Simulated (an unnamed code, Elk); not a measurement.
# Density of states of BeNi

Space group Pm-3m (No. 221). a = 2.587 Å, b = 2.587 Å, c = 2.587 Å, α = 90.00°, β = 90.00°, γ = 90.00°
```tsv
atom	site	symmetry	x	y	z
Be	1a	m-3m	0.0000	0.0000	0.0000
Ni	1b	m-3m	0.5000	0.5000	0.5000
```

The runs use the primitive cell with vectors (2.587, 0.000, 0.000), (0.000, 2.587, 0.000), (0.000, 0.000, 2.587) Å, to which the k mesh refers.

Structure from Materials Project entry mp-1033 (possibly hypothetical), not relaxed further.

Spin polarisation is left out, and whether a magnetic state lies lower isn't shown here.

Computed with Elk 11.2.3 with local patches, DFT, PBE, all-electron APW+lo, Dirac cores, scalar-relativistic bands.

Settings: a Γ-centred 11×11×11 k mesh, Fermi–Dirac smearing of 0.0544 eV, R·Kmax = 8 on the mean sphere radius, lmax = 10, no spin polarisation; the unnamed code's LAPW agrees with Elk's plain run of this crystal in finding no gap (where the two part, Elk's levels and gaps are left out).

Q: Which of the resolved shells contributes most within 0.3 eV of the Fermi level?

A: Ni d, with 67 % of all states there; Ni p follows with 6 %.

Q: Where is the centre of the filled Ni d states between -15 eV and the top of the filled states?

A: -2.60 eV from the Fermi level.

Q: Tabulate the density of states.

A: States per eV and cell, averaged over 0.4 eV, from -5.9 to 3.9 eV, with energies (bin centres) from the Fermi level; empty bins are left out. The partial columns, the largest 3 alone, are parts inside the muffin-tin spheres by angular momentum, or the part between the spheres (interstitial), summed over atoms of an element.
```csv
E (eV),total,Ni d,interstitial,Ni p
-5.8,0.49,0.11,0.21,0.04
-5.4,0.68,0.24,0.25,0.05
-5.0,1.03,0.47,0.34,0.07
-4.7,1.10,0.51,0.35,0.08
-4.3,1.71,0.93,0.47,0.09
-3.9,2.21,1.40,0.50,0.09
-3.5,2.63,1.99,0.44,0.08
-3.1,2.11,1.62,0.32,0.08
-2.7,2.02,1.59,0.27,0.08
-2.3,3.27,2.77,0.32,0.07
-2.0,4.22,3.79,0.27,0.05
-1.6,3.84,3.46,0.23,0.07
-1.2,1.55,1.33,0.12,0.05
-0.8,0.53,0.40,0.07,0.03
-0.4,0.35,0.22,0.06,0.03
0.0,0.75,0.51,0.11,0.05
0.4,0.91,0.58,0.15,0.07
0.7,0.73,0.40,0.15,0.07
1.1,0.60,0.29,0.15,0.07
1.5,0.52,0.23,0.14,0.07
1.9,0.46,0.18,0.13,0.06
2.3,0.40,0.14,0.12,0.06
2.7,0.34,0.11,0.11,0.05
3.1,0.28,0.08,0.09,0.05
3.4,0.19,0.05,0.07,0.03
3.8,0.13,0.03,0.05,0.02
```

Wall-clock with 2 atoms in the input: unnamed code, 10 s, on one thread (processor not recorded). Time covers all that its run computed. The unnamed code was a development build.
